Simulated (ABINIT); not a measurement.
Here is an ABINIT 10.8.3 (patched build) calculation.

File run.abi:

```
# Pseudopotentials
pp_dirpath "./"
pseudos "Au.GGA_PBE-JTH.xml, Ti.GGA_PBE-JTH.xml"

# Structure
acell 3*1.0
rprim
     5.6436215806     0.0000000000     0.0000000000
    -2.8218107903     4.8875196581     0.0000000000
     0.0000000000     0.0000000000     8.6058467866
ntypat 2
znucl 79 22
natom 2
typat 1 2
xcart
    -0.0000000001     1.7242426807     2.2770090000
     0.0000000000     0.0000000000     0.0000000000 Angstrom
chkprim 0
chksymtnons 0
tolsym 1.0e-6

# Plane-wave basis
ecut 20.0
pawecutdg 40.0
pawxcdev 0

# k points
kptopt 1
ngkpt 10 10 6
nshiftk 1
shiftk 0.0 0.0 0.0

# Exchange and correlation
ixc 11
vdw_xc 6

# Bands and occupations
nband 16
occopt 3
tsmear 0.00183747

# SCF cycle
nstep 100
tolvrs 1.0e-9

# Output
iomode 3
prtwf 0
prtden 0
prteig 0
prtebands 0
enunit 1

# Relaxation
ionmov 2
ntime 60
tolmxf 0.0002
optcell 2
dilatmx 1.08
ecutsm 0.5
```

Potentials or basis: JTH PAW PBE v2.0.

The run is started by

```console
$ abinit run.abi > log 2>&1
```

Task: What does it give for the band gap on the k mesh?

Result: None (metal or under the smearing width).

Task: Estimate the relaxed volume.

Result: 16.33 Å³/atom.

Task: Estimate the relaxed cell.

Result: a = 2.857 Å, b = 2.857 Å, c = 4.622 Å, α = 90.00°, β = 90.00°, γ = 120.00°.

Task: Predict the space group after relaxing (to 0.05 Å).

Result: P-6m2 (No. 187).

Step by step:
```
step  energy change (eV)  largest force (eV/Å)  pressure (GPa)  volume (Å³)
   1              0.0000                0.0000           -7.45        35.18
   2             -0.0312                0.0000           -5.04        34.38
   3             -0.0549                0.0000            0.85        32.81
   4             -0.0567                0.0000            0.19        32.94
   5             -0.0620                0.0000           -0.92        33.10
   6             -0.0676                0.0000           -1.24        33.00
   7             -0.0690                0.0000           -0.52        32.77
   8             -0.0693                0.0000           -0.17        32.71
   9             -0.0693                0.0000            0.01        32.66
```

Caveat: pairwise dispersion overbinds metals, which lowers pressure and volume. The run has no spin-orbit coupling, so splittings on Au are missing.

Time and hardware: the PBE+D3 cell relaxation behind this (2 atoms in its input) took 8.1 min on one thread of Arm Neoverse V1. The host was shared with other jobs.
